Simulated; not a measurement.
Li2CuO2

```xyz
5
Lattice="-1.4301 1.8272 4.6887 1.4301 -1.8272 4.6887 1.4301 1.8272 -4.6887" Properties=species:S:1:pos:R:3 pbc="T T T"
Li    0.0000    1.8272    2.6904
Li    1.4301    0.0000    1.9983
Cu    0.0000    1.8272    0.0000
O     0.0000    0.0000    3.3543
O     0.0000    0.0000    6.0231
```

Atoms are numbered in the order listed.

The geometry is COD entry 1006072, unchecked; take it as a test cell.

Methods: DFT, PBE, all-electron LAPW, scalar-relativistic; DFT, PBE, PAW with the program's default frozen-core files, scalar-relativistic.

For LAPW: a Γ-centred 8×10×12 k mesh, Fermi–Dirac smearing of 0.03 eV, basis error target 1 meV/atom, no spin polarisation; this mesh doesn't keep the crystal's whole symmetry, which leaves small spurious terms. PAW takes a cutoff of 420 eV at this cell. The runs share mesh, smearing and spin set-up. Values come from LAPW unless marked.

| Property | Result |
| --- | --- |
| Pressure at this cell | 3.21 GPa |
| Band gap | none: with an odd electron count and no spin polarisation the bands can't all be full, a metal in this set-up (spin order or a larger cell could open a gap) |
| Stress xx, yy, zz (compression positive) | 5.90, 1.78, 1.96 GPa |
| Largest force | 0.227 eV/Å on Li1 |
| Density of states at the Fermi level (0.2 eV bin) | 4.11 states/eV per cell |
| Löwdin charges (with 0.26 e of the cell spilling out of the atomic basis, so their sizes and signs hang on that basis) | Li1 0.71, Cu3 1.02, O4 -1.09 e |
| Bader charges (from the PAW run) | Li1 +0.87, Cu3 +0.91, O4 -1.33 e |
| Volume per atom | 9.80 Å³ |

Of two timed runs behind this (inputs of 5 atoms), the shorter needed 36 s of wall time and the longer 3.9 min, on 2 threads (processor not recorded). The program was a development build.
